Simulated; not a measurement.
**Rb₂CdI₄ — ⁸⁵Rb NMR of the central transition**

Cell: a Materials Project structure (computed, not necessarily an observed phase), taken as it stands.

Space group P2_1/m (No. 11); a = 8.2156, b = 8.4103, c = 10.1595 Å, β = 108.40°.

```
site  Wyckoff  site symmetry       x       y       z
 Rb1       2e              m  0.2164  0.2500  0.5523
 Rb3       2e              m  0.2567  0.2500  0.0662
  Cd       2e              m  0.7755  0.2500  0.6998
  I7       2e              m  0.5895  0.2500  0.4166
  I9       4f              1  0.9930  0.0071  0.2390
 I13       2e              m  0.5779  0.2500  0.8788
```

One atom of each set is listed.

Computed with an electronic-structure code: DFT, PBE, plane waves and PAW, scalar-relativistic, 420 eV cutoff, Γ-centred 4×4×3 k-points, Fermi–Dirac smearing 0.02 eV.

⁸⁵Rb has I = 5/2 and Q = 276.0 mb (Pyykkö 2018); at 23.5 T its Larmor frequency is ν₀ = 96.9 MHz. Only the quadrupole interaction is simulated: positions count from each site's isotropic chemical shift, and shift anisotropy, dipolar and J coupling are left out.

Problem. What does the ⁸⁵Rb spectrum (static powder) show for each site?

Solution. 

```
site         first shell  C_Q (MHz)     η  P_Q (MHz)  δ_QIS (ppm)  breadth (kHz)
 Rb1  6 I at 3.69–3.80 Å      -10.5  0.63       11.2        -79.5           55.6
 Rb3  8 I at 3.71–4.40 Å      -6.39  0.14       6.42        -26.3           14.8
```

δ_QIS = −(ν_Q²/30ν₀²)[I(I+1) − 3/4](1 + η²/3) × 10⁶ ppm with ν_Q = 3|C_Q|/[2I(2I−1)]; it falls as 1/B₀² in ppm, and the breadth as 1/B₀ in kHz.

Without spin–orbit coupling the gradients at and beside I can be off by some per cent, at some sites by more.

Hardware: 1 thread of Intel Xeon 6975P-C (Granite Rapids) (x86_64; 16 cores open to the job, memory cap 2.5 GiB, no GPU), a shared host with a load of 0.6 a core. Wall time 88 s, CPU time 88 s, peak memory 1.7 GiB.
